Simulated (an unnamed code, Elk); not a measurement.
# MgTe: the valence top measured from core levels

```yaml
crystal:
  lattice:
    - [4.54000, 0.00000, 0.00000]
    - [-2.27000, 3.93176, 0.00000]
    - [0.00000, 0.00000, 7.39500]
  atoms:
    - { symbol: Mg, position: [0.33333, 0.66667, 0.00000] }
    - { symbol: Mg, position: [0.66667, 0.33333, 0.50000] }
    - { symbol: Te, position: [0.33333, 0.66667, 0.37000] }
    - { symbol: Te, position: [0.66667, 0.33333, 0.87000] }
```

Atoms are numbered in the order listed.

The cell is COD entry 1538744, as deposited and not checked against the literature; nothing was relaxed.

Computed with DFT, PBE, all-electron APW+lo, Dirac cores, scalar-relativistic bands in Elk 11.2.3 with local patches.

Sampling and basis: a Γ-centred 7×7×4 k mesh, Fermi–Dirac smearing of 0.0544 eV, R·Kmax = 8 on the mean sphere radius, lmax = 10, no spin polarisation; local orbitals for empty d or f shells were added to the species files; the unnamed code's LAPW agrees with Elk's plain run of this crystal within 0.15 eV in the gap (where the two part, Elk's levels and gaps are left out).

The cell is scaled evenly. Fractional coordinates are held (clamped ions).

Sphere radii are held at Mg 2.18, Te 2.58 bohr; cores are solved by the Dirac equation on point nuclei.

Only quantities that a quadratic follows smoothly over the whole series are listed; rougher ones are left out.

| ln(V/Vcell) | Mg 1s below the valence top (eV) | Te 4p3/2 below the valence top (eV) |
| --- | --- | --- |
| -0.0619 | 1254.634 | 104.865 |
| -0.0408 | 1254.683 | 104.852 |
| -0.0202 | 1254.732 | 104.841 |
| 0.0000 | 1254.781 | 104.831 |
| 0.0100 | 1254.806 | 104.826 |
| 0.0198 | 1254.831 | 104.822 |
| 0.0392 | 1254.880 | 104.814 |
| 0.0583 | 1254.929 | 104.807 |

Problem. Fit the series: how does the valence top move against each core level?

Solution. Least-squares fits y = p0 + p1 x + p2 x² to the rows give Mg 1s below the valence top (eV): p1 = 2.46, p2 = 1.3; Te 4p3/2 below the valence top (eV): p1 = -0.477, p2 = 1.2. Were the core levels fixed on an absolute scale, p1 would be the deformation potential of the valence top; they shift too, and differently on each atom.

Problem. One run, at ln(V/Vcell) = -0.0101, is withheld. Predict its row.

Solution. The fits give 1254.757, 104.836; the run gave 1254.757, 104.836.

Wall time of the runs with 4 atoms in the input: unnamed code, 1.7 min. They ran on one thread of various Arm Neoverse and Intel Xeon processors (where recorded). The times give a sense of scale. Some hosts were shared, so the times are rough. The unnamed code was a development build.
